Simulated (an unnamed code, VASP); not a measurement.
SnS in VASP and in the unnamed code

File INCAR:

```
PREC = Accurate ; ENCUT = 520
EDIFF = 1E-6 ; ISMEAR = 0
SIGMA = 0.05 ; LREAL = False
LASPH = True ; NELM = 100
ALGO = Normal ; ISIF = 2
LWAVE = False ; LCHARG = False
GGA = PE ; NBANDS = 17
```

Contents of KPOINTS:

```
regular mesh
0
Gamma
  10 10 10
```

POSCAR

```
SnS
1.0
    0.0000000000      3.2286703639      3.2286703639
    3.2286703639      0.0000000000      3.2286703639
    3.2286703639      3.2286703639      0.0000000000
Sn S
1 1
Direct
    0.0000000000      0.0000000000      0.0000000000
    0.7500000000      0.7500000000      0.7500000000
```

Input for the unnamed code:

```yaml
crystal:
  lattice:
    - [0.0, 3.2286703639, 3.2286703639]
    - [3.2286703639, 0.0, 3.2286703639]
    - [3.2286703639, 3.2286703639, 0.0]
  atoms:
    - { symbol: Sn, position: [0.0, 0.0, 0.0] }
    - { symbol: S, position: [0.75, 0.75, 0.75] }
basis:
  ecutwfc: 420
kpoints:
  mp_grid: { grid: [10, 10, 10] }
hamiltonian:
  xc: pbe
scf:
  occupations: { method: gaussian, width: 0.05 }
output:
  forces: true
  stress: true
  eigenvalues: true
  write_density: true
  write_potential: true
  elf: true
  volumetric_format: npy
```

Alike in both runs: task single point; functional PBE; k mesh 10 × 10 × 10; occupations gaussian, width 0.05 eV; no spin polarisation.

|  | VASP | unnamed code |
| --- | --- | --- |
| version | VASP 6.6.1 | unnamed code |
| potentials or method | VASP PAW PBE potentials, release 64 (Sn_d, S) | scalar-relativistic, plane waves, PAW |
| plane-wave cutoff (eV) | 520 | 420 |
| valence electrons in the cell | 20 | 20 |

|  | VASP | unnamed code | unnamed code less VASP |
| --- | --- | --- | --- |
| gap on the k mesh at the Fermi level (eV) | 0.12 | 0.12 | -0.001 |
| least direct gap on the mesh (eV) | 0.67 | 0.67 | -0.001 |
| pressure (GPa) | 1.2 | 1.2 | +0.03 |

Caveats: spin-orbit coupling is left out, which moves the levels of the heavy elements. A k mesh can miss the band edges.

Cost of the runs:

- unnamed code: 30 s of wall time on 1 thread (processor not recorded), started by `dft run input.yaml --threads 1 --pin off --max-ram 1331MiB --backend cpu --events-out ev --progress --plain --runs-dir out`.

Each run was timed once on a host shared with other jobs, which can slow it. A time includes anything else that the run computed. The unnamed code was a development build.
